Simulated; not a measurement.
How W stores the work of compression

Computed with DFT PBEsol, scalar-relativistic, plane waves, PAW. Run with 420 eV cutoff, 18×18×18 k-mesh, Gaussian smearing of 0.10 eV, no spin polarisation.

The relaxed crystal:

```xyz
1
Lattice="-1.5772 1.5772 1.5772 1.5772 -1.5772 1.5772 1.5772 1.5772 -1.5772" Properties=species:S:1:pos:R:3 pbc="T T T"
W     0.0000    0.0000    0.0000
```

Cell and atoms were relaxed at each target pressure within the start's symmetry (Im-3m), at zero temperature; other phases can be more stable under pressure. H = E + PV with P the target; E is the free energy at the smearing used, whose derivative the pressure is, per atom and counted from zero pressure. The mesh named is that at zero pressure; some other pressures ran on another.

Spin–orbit coupling is left out, which can shift energies with elements as heavy as these.

```
P (GPa) V (Å³/atom) E − E0 (meV) H − H0 (meV)
      0       15.692           0.0           0.0
      3       15.552           1.3         292.5
      8       15.331           8.9         774.4
     15       15.045          29.3        1437.9
     30       14.506         104.4        2820.5
     60       13.644         333.4        5443.1
```

Task: Thermodynamics gives dH/dP = V along a relaxed path. Integrate V over P by the trapezoid rule and compare with the computed enthalpies.

Result: With 1 eV/Å³ = 160.22 GPa, each step adds the mean volume times ΔP / 160.22:
| P (GPa) | ∫V dP (meV) | H − H0 (meV) | difference (meV) |
| --- | --- | --- | --- |
| 3 | 292.5 | 292.5 | 0.0 |
| 8 | 774.4 | 774.4 | 0.0 |
| 15 | 1438.0 | 1437.9 | 0.1 |
| 30 | 2821.3 | 2820.5 | 0.8 |
| 60 | 5456.8 | 5443.1 | 13.7 |

V(P) curves upward, so the trapezoid rule runs high; integrating a smooth curve through the same points puts that excess at about 4.7 meV at 60 GPa, against the 13.7 meV found. What is left comes from the shape of V(P) between points this far apart, and from the mesh, the smearing and the stress tolerance.

Task: At 60 GPa, how much of the enthalpy change is stored energy and how much is the PV term?

Result: E rises by 333 meV/atom and PV is 60 × 13.644 / 160.22 = 5110 meV/atom, so PV makes 94 % of ΔH. So between rival structures at high pressure a small difference in volume can outweigh the difference in energy: 1 % of this volume is worth 51.1 meV/atom at this pressure.

Task: What bulk modulus do the lowest pressures give?

Result: From the pressures that the runs reached, -3.00 GPa (15.841 Å³) and 3.01 GPa (15.552 Å³), B = −ΔP/Δln V = 6.01 / 0.0184 = 327 GPa, a mean over that range.

Timing: 7 of the runs behind this took 6.3 to 11 s of wall time each (median 8.3 s), on one thread of Arm Neoverse V1 or Arm Neoverse V2. Of these: PBEsol cell relaxation, 11 s. Launch command: `dft run input.yaml --threads 1 --pin off --max-ram 2560MiB --backend cpu --events-out ev --progress --plain --runs-dir out`. The hosts were shared with other jobs. The program was a development build.
